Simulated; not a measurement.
**Sensitivity of the gradients in K2TeBr6 to the input**

This input was run with an electronic-structure code:

```yaml
crystal:
  lattice:
    - [0.0, 5.39, 5.39]
    - [5.39, 0.0, 5.39]
    - [5.39, 5.39, 0.0]
  atoms:
    - { symbol: K, position: [0.25, 0.25, 0.25] }
    - { symbol: K, position: [0.75, 0.75, 0.75] }
    - { symbol: Te, position: [0.0, 0.0, 0.0] }
    - { symbol: Br, position: [0.7475916057, 0.2524083943, 0.2524083943] }
    - { symbol: Br, position: [0.2524083943, 0.7475916057, 0.2524083943] }
    - { symbol: Br, position: [0.2524083943, 0.7475916057, 0.7475916057] }
    - { symbol: Br, position: [0.7475916057, 0.2524083943, 0.7475916057] }
    - { symbol: Br, position: [0.2524083943, 0.2524083943, 0.7475916057] }
    - { symbol: Br, position: [0.7475916057, 0.7475916057, 0.2524083943] }
kpoints:
  mp_grid: { grid: [5, 5, 5] }
scf:
  occupations: { method: fermi_dirac, width: 0.02 }
  max_iter: 50
hamiltonian:
  xc: pbe
  pseudopotentials: { kind: paw }
output:
  forces: true
  stress: true
  populations: true
  efg:
    quadrupole_moments_barn: { K: 0.0603, Br: 0.2579 }
    contact_densities: true
total_charge: 10
```

It converged. Of its output the block on the nuclei alone is shown, without the SCF iterations, energies, forces and stress (one atom of each set):

```
--- PAW observables at the nuclei: V_zz in 10²¹ V/m², potentials from the cell's mean, atoms counted from 1 ---
  atom   1  K  V_zz =    -0.000000   η = 0.0000   by run symmetry: forbidden   C_q = -0.0000 MHz
            electrostatic potential = -2066.871804 V   contact ρ = 34764.720780 e/Å³
  atom   3  Te V_zz =    -0.000000   η = 0.0000   by run symmetry: forbidden
            electrostatic potential = -8636.763685 V   contact ρ = 1468752.606393 e/Å³
  atom   4  Br V_zz =    +7.777790   η = 0.0000   by run symmetry: allowed   C_q = +48.5023 MHz
            electrostatic potential = -4899.627494 V   contact ρ = 293284.751545 e/Å³
```

Q: Can these gradients be trusted, and how do they compare with a run on standard settings?

A: No. Against the standard input the change is `total_charge`: not typed → 10; `scf.max_iter`: not typed → 50. A site carries the number of its first atom; V_zz in 10²¹ V/m².

```csv
site,V_zz standard,η standard,V_zz here,η here
Br,36.2,0.00,7.78,0.00
```

The largest change of V_zz is on Br, from 36.2 to 7.78. In per cent, |V_zz| changes by -79 on Br (all sites that start above 2). Sites without a gradient aren't listed. The changed cell holds a charge of +10 on a uniform background, so it isn't the neutral crystal. The gap no longer holds the Fermi energy in the changed run, so its gradients also hang on the k-mesh and the smearing. The changed input holds a charge that the system can't hold, so its numbers aren't properties of the crystal.

On the reference run: Without spin–orbit coupling the gradients at and beside Te can be off by some per cent, at some sites by more.

Of two timed runs behind this (inputs of 9 atoms), the shorter needed 21 s of wall time and the longer 34 s, on one thread of Arm Neoverse V1. Launch command: `dft run input.yaml --threads 1 --pin off --max-ram 2560MiB --backend cpu --events-out ev --progress --plain --runs-dir out`. The hosts were shared, and the program was a development build.
